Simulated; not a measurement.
# What is wrong with this input? (SiNi)

The input below was meant for crystalline SiNi, with PBE, plane waves and PAW.

```yaml
crystal:
  lattice:
    - [3.02662, 0.0, 0.0]
    - [0.0, 3.2735, 0.0]
    - [0.0, 0.0, 4.69776]
  atoms:
    - { symbol: Si, position: [0.5, 0.5, 0.8423] }
    - { symbol: Si, position: [0.0, 0.0, 0.1577] }
    - { symbol: Ni, position: [0.5, 0.5, 0.34422] }
    - { symbol: Ni, position: [0.0, 0.0, 0.65578] }
basis:
  ecutwfc: 420
kpoints:
  mp_grid: { grid: [1, 1, 1] }
hamiltonian:
  xc: pbe
scf:
  occupations: { method: gaussian, width: 0.1 }
output:
  forces: true
  stress: true
  eigenvalues: true
```

Command:

```bash
dft run input.yaml --threads 1 --pin off --max-ram 2560MiB --backend cpu --events-out ev --progress --plain --runs-dir out
```

Output, shortened (HF is the Harris–Foulkes energy, dr2 the density residual in eV):

```text
Pseudopotential: Si, paw, valence charge 4, recommended cutoff 420 eV (normal)
Pseudopotential: Ni, paw, valence charge 18, recommended cutoff 420 eV (normal)
Crystal: 4 atoms, lattice volume = 46.544 Å³
Basis set: ecut = 420 eV, 915 PW (Γ), exchange–correlation on 48×48×64 points (8 copies of the dense FFT grid, shifted against one another)
Bands: 27, of which v1, the nominal top of the filled ones, is band 22 counted from 1 (21 counted from 0)
Symmetry: 8 space group operations
Space group: Pmmn (ITA 59), of the structure as read, at distance tolerance 3.6e-5 Å
k-points: 1
Initial density: superposition of atomic densities, corrected by the library's trained network
SCF iter   1: HF=-12950.679299 eV  Δρ=1.28e-1  dr2=6.92e0
SCF iter   2: HF=-12949.847539 eV  Δρ=5.83e-2  dr2=1.07e0
SCF iter   3: HF=-12949.688280 eV  Δρ=2.15e-2  dr2=1.75e-1
SCF iter   4: HF=-12949.668256 eV  Δρ=6.45e-3  dr2=2.38e-2
   ...
automatic band count: iteration 6 solves 26 bands in place of 27: the levels show a gap, and the empty bands left out lie too high to hold charge; the band table lists the bands solved (type scf.n_extra_bands for more)
SCF iter   8: HF=-12949.661826 eV  Δρ=1.89e-4  dr2=1.64e-5
SCF iter   9: HF=-12949.661734 eV  Δρ=1.10e-5  dr2=3.55e-8
SCF iter  10: F=-12949.661734 eV  HF=-12949.661734 eV  Δρ=1.32e-6  dr2=5.65e-10
SCF 1 converged in 10 iterations: F = -12949.661734 eV  dr2 = 5.65e-10
SCF converged after 10 iterations
Free energy (F): -12949.661734 eV
E sigma→0 (E₀):  -12949.661734 eV
Fermi energy:    15.714703 eV
--- Forces (eV/Å), atoms counted from 1 ---
  atom   1  Si    -0.00000000    -0.00000000     0.12282094
  atom   2  Si    -0.00000000    -0.00000000    -0.12282094
  atom   3  Ni     0.00000000     0.00000000    -0.91537946
  atom   4  Ni    -0.00000000     0.00000000     0.91537946
--- Stress (GPa, compression-positive) ---
      -89.008405      -0.000000       0.000000
       -0.000000      52.034382       0.000000
        0.000000       0.000000      20.968817
  P = ⅓ Tr σ = -5.3351 GPa (-53.351 kbar)
```

**Question.** What is the cause?
A. Plain mixing at a large step in a long cell
B. A Hubbard U on a species that isn't in the cell
C. No spin polarisation on a magnet
D. A cutoff meant in rydberg typed as eV
E. One k-point for a metal

**Answer.** E. One point can't sample a Fermi surface. The cure is a converged mesh.

The change to the input:

```diff
 kpoints:
-  mp_grid: { grid: [1, 1, 1] }
+  mp_grid: { grid: [14, 12, 10] }
```

With the mended input the run converges and gives a pressure of 1.12 GPa, a largest force of 0.125 eV/Å. The faulty run's energy lay 803 meV per atom higher.

Time of the mended run: 23 s on 1 thread of Arm Neoverse V2 (shared host), peak memory 0.54 GiB.

This form isn't the usual stable structure of the compound.